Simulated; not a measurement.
TiOs:

```
Os Ti
1.0
     3.08000    0.00000    0.00000
     0.00000    3.08000    0.00000
     0.00000    0.00000    3.08000
Os Ti
1 1
Cartesian
  0.0000 0.0000 0.0000
  1.5400 1.5400 1.5400
```

Base run:

* Program: an electronic-structure code
* Functional: PBEsol
* Potentials or basis: all-electron LAPW, scalar-relativistic
* Cutoff: 275 eV
* Density cutoff: 1099 eV
* Basis error allowed: 0.001 eV/atom
* k mesh: 9 × 9 × 9
* Occupations: fermi-dirac, width 0.05 eV
* Spin: no spin polarisation

Its results: pressure -4.5 GPa.

Task: The run is repeated on the same cell with these changes: functional from PBEsol to LDA. What comes out?

Result: Pressure -10.1 GPa.

LDA binds more tightly than PBEsol, so the same cell stands under less pressure.

Not every run made on this cell is shown here.

Wall time of the runs with 2 atoms in the input: LDA band structure, 16 s; PBEsol band structure, 18 s. They ran on one thread of Arm Neoverse V1. This isn't a like-for-like benchmark. The hosts were shared, so the times are rough. The program was a development build.
